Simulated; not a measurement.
Layered crystal of GaSe, relaxed:

```cif
data_structure
_symmetry_space_group_name_H-M 'P 1'
_symmetry_Int_Tables_number 1
_cell_length_a 3.7693
_cell_length_b 3.7693
_cell_length_c 15.9664
_cell_angle_alpha 90.000
_cell_angle_beta 90.000
_cell_angle_gamma 120.000
_cell_volume 196.46
loop_
_atom_site_label
_atom_site_type_symbol
_atom_site_fract_x
_atom_site_fract_y
_atom_site_fract_z
_atom_site_occupancy
Ga1 Ga 0.33333 0.66667 0.17349 1
Ga2 Ga 0.66667 0.33333 0.67349 1
Ga3 Ga 0.33333 0.66667 0.32651 1
Ga4 Ga 0.66667 0.33333 0.82651 1
Se1 Se 0.33333 0.66667 0.59970 1
Se2 Se 0.66667 0.33333 0.09970 1
Se3 Se 0.33333 0.66667 0.90030 1
Se4 Se 0.66667 0.33333 0.40030 1
```

Computed with DFT PBE+D3(BJ), scalar-relativistic, plane waves, PAW. Cutoff 420 eV; k points 12×12×2 on the computed 8-atom cell (Γ-centred); Gaussian smearing, width 0.02 eV; no spin polarisation.

Problem. What does it cost to take out one layer and relax it free-standing?

Solution. 18.9 meV/Å² (58 meV/atom). The layer's area changes by 0.0 %. The gap on the mesh goes from 0.87 eV to 2.05 eV. The layer is isolated along c and computed on a 12×12×1 mesh.

Gaps are read on the k meshes alone.

Of two of the runs behind this (PBE+D3(BJ) cell relaxation; inputs of 4 to 8 atoms), the shorter took 38 s of wall time and the longer 45 s, on one thread of AMD EPYC 9R45 (Zen 5). The hosts were shared, so the times are rough. The program was a development build.
